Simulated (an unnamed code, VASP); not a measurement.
**TiNi in VASP and in the unnamed code**

```
Ni Ti
1.0
     2.92707    0.00000    0.00000
     0.00000    2.92707    0.00000
     0.00000    0.00000    2.92707
Ni Ti
1 1
Direct
  0.00000 0.00000 0.00000
  0.50000 0.50000 0.50000
```

Change from the starting cell: volume scaled by 0.94.

Alike in both runs: task single point; functional PBE; k mesh 9 × 9 × 9; occupations fermi-dirac, width 0.05 eV; collinear spin.

```csv
,VASP,unnamed code
version,VASP 6.6.1,unnamed code
potentials or method,"VASP PAW PBE potentials, release 64 (Ni, Ti_sv), cutoff 520 eV","all-electron LAPW, scalar-relativistic"
```

```csv
,VASP,unnamed code,unnamed code less VASP
gap on the k mesh at the Fermi level (eV),none,none,-
pressure (GPa),15.7,16.0,+0.36
net moment per atom (μB),0.00,0.00,0.000
```

A gap of «none» marks a metal or a gap that the smearing closes. The unnamed code ran all-electron here, so the differences hold the error of VASP's frozen core and of both bases.

Caveats: so large a pressure means that the cell lies far from this level's equilibrium, or that cutoff or potentials fall short (VASP); the starting moments weren't kept (unnamed code).

Time and hardware:

- unnamed code: 18 s of wall time on 2 threads of an Arm Neoverse V1, started by `dft run input.yaml --threads 2 --pin off --max-ram 5120MiB --backend cpu --events-out ev --progress --plain --runs-dir out`.

Each run was timed once on a shared host, so it is rough. A time includes anything else that the run computed. The unnamed code was a development build. These times show the scale of the cost.
